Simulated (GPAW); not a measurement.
The system is SmS.

```
Sm S
1.0
     0.00000    2.94000    2.94000
     2.94000    0.00000    2.94000
     2.94000    2.94000    0.00000
Sm S
1 1
Direct
  0.50000 0.50000 0.50000
  0.00000 0.00000 0.00000
```

Base run:

| Item | Value |
| --- | --- |
| Program | GPAW 26.7.0 |
| Functional | PBE |
| Potentials or basis | GPAW PAW data sets (gpaw-data 1.2.1) |
| Cutoff | 800 eV |
| Basis | pw |
| k mesh | 8 × 8 × 8 |
| Occupations | fermi-dirac, width 0.05 eV |
| Spin | collinear spin, ferromagnetic start |
| Starting moments | [2.5, 0.0] μB |
| Fixed moment | 2.5 μB |

Its results: pressure -5.4 GPa; site moments Sm +2.83; S -0.03 μB.

Question: After a change of settings the same cell gave: pressure -1.1 GPa; site moments Sm +5.60; S +0.00 μB. Which change was it?
A. fixed moment from 2.5 μB to 3.75 μB; moments at the start from [2.5, 0.0] to [3.75, 0.0]
B. fixed moment from 2.5 μB to 1.25 μB; moments at the start from [2.5, 0.0] to [1.25, 0.0]
C. fixed moment from 2.5 μB to 5 μB; moments at the start from [2.5, 0.0] to [5.0, 0.0]
D. fixed moment from 2.5 μB to 6.25 μB; moments at the start from [2.5, 0.0] to [6.25, 0.0]

Answer: D.

Caveats: one-centre terms of the f shell are cut off; the magnetic or orbital state may not be the lowest; the total moment is fixed, so each spin has its own Fermi level.

Cost: 6 timed runs behind this (PBE single point; inputs of 2 atoms) took 63 s to 1.9 min of wall time each (median 94 s), on one thread of AMD EPYC 7R43 (Zen 3) or Intel Xeon 6975P-C (Granite Rapids). The hosts were shared with other jobs, which can slow a run.
